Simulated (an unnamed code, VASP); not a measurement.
Two plane-wave programs on CaS

The input INCAR:

```
PREC = Accurate
ENCUT = 520
EDIFF = 1E-6
ISMEAR = 0
SIGMA = 0.02
LREAL = False
LASPH = True
NELM = 80
ALGO = Fast
ISIF = 2
LWAVE = False
LCHARG = False
GGA = PS
NBANDS = 15
```

The input KPOINTS:

```
Automatic mesh
0
Gamma
  8 8 8
```

POSCAR

```
CaS
1.0
    0.0000000000      2.6757178800      2.7610078800
    2.7610078800      0.0000000000      2.7610078800
    2.7610078800      2.6757178800      0.0000000000
Ca S
1 1
Direct
   -0.0105522336      0.0105522336     -0.0105522336
    0.5105522336      0.4894477664      0.5105522336
```

Input for the unnamed code:

```yaml
crystal:
  lattice:
    - [0.0, 2.67571788, 2.76100788]
    - [2.76100788, 0.0, 2.76100788]
    - [2.76100788, 2.67571788, 0.0]
  atoms:
    - { symbol: Ca, position: [-0.0105522336, 0.0105522336, -0.0105522336] }
    - { symbol: S, position: [0.5105522336, 0.4894477664, 0.5105522336] }
basis:
  ecutwfc: 420
kpoints:
  mp_grid: { grid: [8, 8, 8] }
hamiltonian:
  xc: pbesol
scf:
  occupations: { method: gaussian, width: 0.02 }
output:
  forces: true
  stress: true
  eigenvalues: true
  write_density: true
  write_potential: true
  elf: true
  volumetric_format: npy
```

Alike in both runs: task single point; functional PBEsol; k mesh 8 × 8 × 8; occupations gaussian, width 0.02 eV; no spin polarisation.

```csv
,VASP,unnamed code
version,VASP 6.6.1,unnamed code
potentials or method,"VASP PAW PBE potentials, release 64 (Ca_sv, S)","scalar-relativistic, plane waves, PAW"
plane-wave cutoff (eV),520,420
valence electrons in the cell,16,16
```

The unnamed code gave:

* gap on the k mesh at the Fermi level (eV): 1.88
* least direct gap on the mesh (eV): 2.84
* pressure (GPa): 7.5
* largest component of the traceless stress (GPa): 5.12
* rms of the force components (eV/Å): 0.452

Problem. Estimate VASP's values.

Solution. gap on the k mesh at the Fermi level (eV): 1.86; least direct gap on the mesh (eV): 2.83; pressure (GPa): 7.7; largest component of the traceless stress (GPa): 5.20; rms of the force components (eV/Å): 0.457.

Atom by atom the forces differ by 0.006 eV/Å (rms over components). The functional is the same, so the differences come from potentials, cutoffs and numerics.

Caveats: the PAW data sets were made with another functional, which shifts forces and pressure a little (VASP). A k mesh can miss the band edges.

Run times:

- unnamed code: 2.2 s of wall time on 1 thread (processor not recorded), started by `dft run input.yaml --threads 1 --pin off --max-ram 1331MiB --backend cpu --events-out ev --progress --plain --runs-dir out`.

Each time is that of a single run on a shared host, so it is rough. A run may also have computed things that aren't shown. The unnamed code was a development build.
